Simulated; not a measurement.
The system is CuO.

```xyz
2
Lattice="0.0000 2.1166 2.1166 2.1166 0.0000 2.1166 2.1166 2.1166 0.0000" Properties=species:S:1:pos:R:3 pbc="T T T"
Cu    1.9814    1.9843    0.1219
O     2.2518    2.2488    1.9946
```

The cell comes from a database or a generator and needn't be the stable form of this composition.

Base run:

```yaml
Program: an electronic-structure code
Functional: PBEsol
Potentials_or_basis: built-in PAW
Cutoff: "420 eV (not typed: the program's choice for these potentials)"
k_mesh: 11 × 11 × 11
Occupations: fermi-dirac, width 0.05 eV
Spin: no spin polarisation
Hubbard_terms: Cu d U = 4.5 eV
```

Its results: band gap on the k mesh none (metal or under the smearing width); pressure 11.3 GPa; largest force 1.069 eV/Å.

**Question.** The run is repeated on the same cell with these changes: hubbard terms from Cu d U = 4.5 eV to Cu d U = 5.3 eV. What comes out?

**Answer.** Band gap on the k mesh none (metal or under the smearing width); pressure 11.9 GPa; largest force 1.121 eV/Å.

Caveats: an odd number of electrons without spin polarisation forces a metal; a magnetic or distorted state may lie lower; the run has no spin polarisation; U without spin polarisation on a metal has little footing; the PAW data sets come from PBE, with cores solved anew for the run's functional, which leaves a small shift of forces and pressure.

Cost: of two timed runs behind this (PBEsol+U band structure; inputs of 2 atoms), the shorter needed 19 s of wall time and the longer 25 s, on 2 threads of Arm Neoverse V1 or Arm Neoverse V2. Launch command: `dft run input.yaml --threads 2 --pin off --max-ram 5632MiB --backend cpu --events-out ev --progress --plain --runs-dir out`. The hosts were shared, and the program was a development build.
